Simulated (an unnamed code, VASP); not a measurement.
**Ta2C: VASP beside the unnamed code**

INCAR

```
SYSTEM = Ta2C
ALGO = Fast ; EDIFF = 1E-6
ENCUT = 520 ; GGA = PS
ISIF = 2 ; ISMEAR = 0
LASPH = .TRUE. ; LCHARG = .FALSE.
LREAL = .FALSE. ; LWAVE = .FALSE.
NBANDS = 20 ; NELM = 100
PREC = Accurate ; SIGMA = 0.1
```

Contents of KPOINTS:

```
k-points
0
G
  10 10 6
  0 0 0
```

File POSCAR:

```
Ta2C
1.0
    3.1269953695      0.0278657459      0.0245225195
   -1.5393652409      2.6471422471     -0.0113915460
    0.0390541105      0.0015993642      4.9840500141
Ta C
2 1
Direct
    0.3181010407      0.6533369423      0.2528364193
    0.6458859567      0.2960974728      0.7394656542
    0.0036776188     -0.0083256325     -0.0027342063
```

Input for the unnamed code:

```yaml
crystal:
  lattice:
    - [3.1269953695, 0.0278657459, 0.0245225195]
    - [-1.5393652409, 2.6471422471, -0.011391546]
    - [0.0390541105, 0.0015993642, 4.9840500141]
  atoms:
    - { symbol: Ta, position: [0.3181010407, 0.6533369423, 0.2528364193] }
    - { symbol: Ta, position: [0.6458859567, 0.2960974728, 0.7394656542] }
    - { symbol: C, position: [0.0036776188, -0.0083256325, -0.0027342063] }
basis:
  ecutwfc: 420
kpoints:
  mp_grid: { grid: [10, 10, 6] }
hamiltonian:
  xc: pbesol
scf:
  occupations: { method: gaussian, width: 0.1 }
output:
  forces: true
  stress: true
  eigenvalues: true
```

Change from the starting cell: all atoms moved at random (sigma 0.04 Å), cell strained at random (1 %).

Alike in both runs: task single point; functional PBEsol; k mesh 10 × 10 × 6; occupations gaussian, width 0.1 eV; no spin polarisation.

```csv
,VASP,unnamed code
version,VASP 6.6.1,unnamed code
potentials or method,"VASP PAW PBE potentials, release 64 (Ta_pv, C)","scalar-relativistic, plane waves, PAW"
plane-wave cutoff (eV),520,420
valence electrons in the cell,26,30
```

The unnamed code gave:

- gap on the k mesh at the Fermi level (eV): none
- pressure (GPa): -5.1
- largest component of the traceless stress (GPa): 4.38
- rms of the force components (eV/Å): 0.549

Q: Estimate VASP's values.

A: gap on the k mesh at the Fermi level (eV): none; pressure (GPa): -4.6; largest component of the traceless stress (GPa): 4.37; rms of the force components (eV/Å): 0.540.

Atom by atom the forces differ by 0.020 eV/Å (rms over components). A gap of «none» marks a metal or a gap that the smearing closes. The two sets of potentials don't hold the same shells in valence.

Caveats: the PAW data sets were made with another functional, which shifts forces and pressure a little (VASP). Spin-orbit coupling is left out, which matters for the levels of Ta.
